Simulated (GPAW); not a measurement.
The system is SrC2.

```xyz
3
Lattice="-2.0572 2.0572 3.3830 2.0572 -2.0572 3.3830 2.0572 2.0572 -3.3830" Properties=species:S:1:pos:R:3 pbc="T T T"
Sr    0.0000    0.0000    0.0000
C     0.0000    0.0000    3.9784
C     0.0000    0.0000    2.7876
```

Base run:

| Item | Value |
| --- | --- |
| Program | GPAW 26.7.0 |
| Functional | PBEsol |
| Potentials or basis | PAW data sets generated in the run's folder for this functional |
| Cutoff | 800 eV |
| Basis | pw |
| k mesh | 7 × 7 × 7 |
| Occupations | fermi-dirac, width 0.05 eV |
| Spin | no spin polarisation |

Its results: band gap on the k mesh 1.88 eV, indirect (least direct gap 2.67 eV); pressure 5.2 GPa; largest force 6.717 eV/Å.

Task: The run is repeated on the same cell with these changes: functional from PBEsol to r2SCAN; potentials or basis from PAW data sets generated in the run's folder for this functional to GPAW PAW data sets (gpaw-data 1.2.1). What comes out?

Result: Band gap on the k mesh 2.34 eV, indirect (least direct gap 3.11 eV); pressure 6.0 GPa; largest force 6.042 eV/Å.

Caveats: forces of over 1 eV/Å show positions far from the minimum, so gaps and moduli don't describe the material at rest (some runs); the PAW data sets were made with another functional, which shifts forces and pressure a little (some runs).

A k mesh can miss the band edges.

Not every run made on this cell is shown here.

Wall-clock times with 3 atoms in the input: PBEsol band structure, 1.7 min on one thread of Arm Neoverse V2; r2SCAN band structure, 5.9 min on one thread of Arm Neoverse V1. The times give a sense of scale, and aren't a controlled comparison. The hosts were shared with other jobs.
